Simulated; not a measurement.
Here is a calculation.

File input.yaml:

```yaml
crystal:
  lattice:
    - [4.1681106533, 0.0, 0.0]
    - [-2.0840553266, 3.6096897115, 0.0]
    - [0.0, 0.0, 6.83999007]
  atoms:
    - { symbol: In, position: [0.3333333333, 0.6666666667, 0.00019625] }
    - { symbol: In, position: [0.6666666667, 0.3333333333, 0.50019625] }
    - { symbol: P, position: [0.3333333333, 0.6666666667, 0.37480475] }
    - { symbol: P, position: [0.6666666667, 0.3333333333, 0.87480475] }
kpoints:
  mp_grid: { grid: [7, 7, 4] }
scf:
  occupations: { method: fermi_dirac, width: 0.05 }
hamiltonian:
  xc: pbe
  pseudopotentials: { kind: all_electron, lapw: { basis_error: 0.001 } }
output:
  forces: true
  stress: true
  eigenvalues: true
  populations: true
```

Potentials or basis: all-electron LAPW, scalar-relativistic.

Command:

```sh
$ dft run input.yaml --threads 2 --pin off --max-ram 6144MiB --backend cpu --events-out ev --progress --plain --runs-dir out
```

Estimate the pressure.

1.7 GPa.

What does it give for the band gap on the k mesh?

0.66 eV, direct.

Estimate the Loewdin charges.

In +0.30; P -0.26 e.

Caveat: spin-orbit coupling is left out, which moves the levels of the heavy elements. PBE gaps usually lie below the measured ones, often by a third to a half.

Time and hardware: the PBE single point behind this (4 atoms in its input) needed 28 s of wall time on 2 threads of Arm Neoverse V1, with a peak memory of 0.4 GiB. The host was shared, so the time is rough. The program was a development build.
